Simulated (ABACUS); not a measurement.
SnS2 (Berndtite-2T):

```
CELL_PARAMETERS angstrom
3.63900 0.00000 0.00000
-1.81950 3.15147 0.00000
0.00000 0.00000 5.86800
ATOMIC_POSITIONS crystal
Sn 0.00000 0.00000 0.00000
S 0.66667 0.33333 0.75000
S 0.33333 0.66667 0.25000
```

* Program: ABACUS 3.10.1
* Task: relaxation of cell and atoms
* Functional: PBE
* Potentials or basis: PseudoDojo NC SR 0.5 PBE standard
* Cutoff: 993 eV
* Density cutoff: 3973 eV
* Basis: plane waves
* k mesh: 6 × 6 × 4
* Occupations: fermi-dirac, width 0.05 eV
* Spin: no spin polarisation

At the start: pressure 4.6 GPa; volume 22.43 Å³/atom.

**Question.** Where does the relaxation end?

**Answer.** Over 27 steps the energy falls by 25.9 meV/atom and the volume is 25.17 Å³/atom (+12.2 %); space group P-3m1 (No. 164, to 0.05 Å).

The path:
```tsv
step	energy change (eV)	largest force (eV/Å)	pressure (GPa)	volume (Å³)
1	0.0000	0.2818	4.58	67.30
2	-0.0113	0.6526	-3.07	73.98
3	-0.0486	0.2508	0.14	70.73
4	-0.0536	0.1800	0.10	71.16
5	-0.0577	0.0447	0.03	72.03
6	-0.0600	0.0343	0.07	72.22
7	-0.0662	0.0165	0.19	72.78
8	-0.0676	0.0716	0.00	72.98
9	-0.0682	0.1441	-0.23	73.23
10	-0.0698	0.1054	0.14	73.09
11	-0.0703	0.0650	0.51	72.95
12	-0.0717	0.0610	0.46	73.26
13	-0.0750	0.0570	0.31	74.20
14	-0.0756	0.0719	-0.01	74.54
15	-0.0756	0.0749	-0.05	74.59
16	-0.0760	0.0378	0.08	74.58
17	-0.0761	0.0028	0.18	74.58
18	-0.0762	0.0037	0.16	74.64
19	-0.0764	0.0010	0.10	74.82
20	-0.0765	0.0174	0.05	74.87
21	-0.0767	0.0459	-0.07	75.01
22	-0.0768	0.0400	-0.01	74.99
23	-0.0770	0.0286	0.15	74.95
24	-0.0771	0.0256	0.13	75.06
25	-0.0775	0.0303	0.07	75.39
26	-0.0776	0.0207	0.03	75.46
27	-0.0776	0.0167	0.00	75.51
```

Final structure:
```yaml
crystal:
  lattice:
    - [3.71057, 0.00000, 0.00000]
    - [-1.85529, 3.21345, 0.00000]
    - [0.00000, 0.00000, 6.33309]
  atoms:
    - { symbol: Sn, position: [0.00000, 0.00000, 0.00000] }
    - { symbol: S, position: [0.66667, 0.33333, 0.76674] }
    - { symbol: S, position: [0.33333, 0.66667, 0.23326] }
```

Caveat: this functional lacks dispersion, which binds the layers, so the pressure and a relaxed spacing across them are unreliable; the volume moved by +12 % from the deposited cell, more than functionals usually miss.

Cost: the PBE cell relaxation behind this (3 atoms in its input) needed 4.5 min of wall time on 4 MPI ranks of Intel Xeon Platinum 8375C (Ice Lake). Launch command: `OMP_NUM_THREADS=1 mpirun -np 4 abacus > log`. The host was shared, so the time is rough.
